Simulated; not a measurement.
Crystal: B2W.

```
W B
1.0
     3.02000    0.00000    0.00000
    -1.51000    2.61540    0.00000
     0.00000    0.00000    3.05000
W B
1 2
Direct
  0.00000 0.00000 0.00000
  0.66667 0.33333 0.50000
  0.33333 0.66667 0.50000
```

```yaml
Program: an electronic-structure code
Task: relaxation of cell and atoms
Functional: PBEsol
Potentials_or_basis: built-in PAW
Cutoff: "420 eV (not typed: the program's choice for these potentials)"
k_mesh: 10 × 10 × 9
Occupations: fermi-dirac, width 0.05 eV
Spin: no spin polarisation
```

At the start: volume 8.03 Å³/atom.

Where does the relaxation end?

It ends after 9 steps and the volume is 8.67 Å³/atom (+8.0 %); space group P6/mmm (No. 191, to 0.05 Å).

Step by step:
| step | energy change (eV) | largest force (eV/Å) | volume (Å³) |
| --- | --- | --- | --- |
| 1 | 0.0000 | 0.0000 | 24.09 |
| 2 | -0.1947 | 0.0000 | 25.80 |
| 3 | -0.2066 | 0.0000 | 25.98 |
| 4 | -0.2162 | 0.0000 | 26.03 |
| 5 | -0.2163 | 0.0000 | 26.01 |
| 6 | -0.2163 | 0.0000 | 26.00 |
| 7 | -0.2208 | 0.0000 | 26.00 |
| 8 | -0.2208 | 0.0000 | 26.02 |
| 9 | -0.2208 | 0.0000 | 26.02 |

Final structure:
```
W B
1.0
     3.01571    0.00000    0.00000
    -1.50785    2.61168    0.00000
     0.00000    0.00000    3.30315
W B
1 2
Direct
  0.00000 0.00000 0.00000
  0.66667 0.33333 0.50000
  0.33333 0.66667 0.50000
```

Caveat: the plane-wave basis is chosen anew once the cell has moved, so the energies of steps on either side of that aren't comparable; the PAW data sets come from PBE, with cores solved anew for the run's functional, which leaves a small shift of forces and pressure.

Run time: the PBEsol cell relaxation behind this (3 atoms in its input) took 8.1 s (wall time) on 2 threads of Arm Neoverse V2, with a peak memory of 0.32 GiB. Command: `dft run input.yaml --threads 2 --pin off --max-ram 5632MiB --backend cpu --events-out ev --progress --plain --runs-dir out`. The host was shared with other jobs. The program was a development build.
